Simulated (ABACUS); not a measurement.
MnSe in ABACUS: convergence with smearing sigma

Input of the first run (smearing sigma 0.02 Ry); the others differ in this setting and in those tied to it:

INPUT

```
INPUT_PARAMETERS
suffix              MnSe
calculation         scf
basis_type          lcao
pseudo_dir          ./
orbital_dir         ./
symmetry            1
dft_functional      pbesol
ecutwfc             100
pseudo_rcut         10
nspin               2
nbands              22
ks_solver           scalapack_gvx
smearing_method     gauss
smearing_sigma      0.02
scf_thr             1e-07
scf_nmax            100
mixing_type         broyden
mixing_beta         0.4
cal_force           1
cal_stress          1
out_mul             1
```

File STRU:

```
ATOMIC_SPECIES
Se 78.9710 Se.upf
Mn 54.9380 Mn.upf

NUMERICAL_ORBITAL
Se_confined-atom_7au_3s3p3d1f.orb
Mn_confined-atom_7au_4s3p3d1f.orb

LATTICE_CONSTANT
1.8897261246

LATTICE_VECTORS
0.0000000000 2.7342916492 2.7342916492
2.7342916492 0.0000000000 2.7342916492
2.7342916492 2.7342916492 0.0000000000

ATOMIC_POSITIONS
Direct

Se
0.0
1
0.5000000000 0.5000000000 0.5000000000 1 1 1 mag 0

Mn
0.0
1
0.0000000000 0.0000000000 0.0000000000 1 1 1 mag 4
```

KPT

```
K_POINTS
0
Gamma
7 7 7 0 0 0
```

Potentials or basis: PseudoDojo NC SR 0.4.1 PBEsol standard, TZDP LCAO (the cutoffs set its grid).

The run is started by

```sh
$ OMP_NUM_THREADS=1 mpirun -np 4 abacus > log
```

The cell is a database's computed one.

Hardware: 4 MPI ranks on Intel(R) Xeon(R) Platinum 8175M CPU @ 2.50GHz (Skylake/Cascade Lake), with other jobs on the host.

```
smearing sigma  energy less the tightest run, at zero smearing (meV/atom)  pressure (GPa)  absolute moment (μB)  SCF cycles  CPU time (s)
       0.02 Ry                                                       0.73           -5.70                  4.72          15           250
      0.015 Ry                                                       0.25           -5.67                  4.72          15           240
       0.01 Ry                                                      -0.29           -5.65                  4.73          15           220
      0.007 Ry                                                      -0.33           -5.64                  4.73          15           220
      0.005 Ry                                                      -0.22           -5.67                  4.73          15           220
      0.003 Ry                                                      -0.11           -5.72                  4.72          15           210
      0.002 Ry                                                      -0.06           -5.75                  4.72          15           210
      0.001 Ry                                                       0.00           -5.76                  4.72          16           220
```

Against the tightest run, the energy stays within 1 meV/atom from 0.02 Ry on; the pressure stays within 0.1 GPa from 0.005 Ry on; the absolute moment stays within 0.02 μB from 0.02 Ry on. Narrower smearing needs a denser k mesh, so at a fixed mesh the narrowest width isn't the most accurate. The tightest run that finished is the yardstick and may itself not be fully converged.

Caveat, for the tightest run too: the atomic orbitals were generated for these runs and aren't a published set; the basis of atomic orbitals isn't converged, which shifts pressures, moduli and gaps; a cell with one magnetic atom can't hold antiferromagnetic order, which such compounds often take.
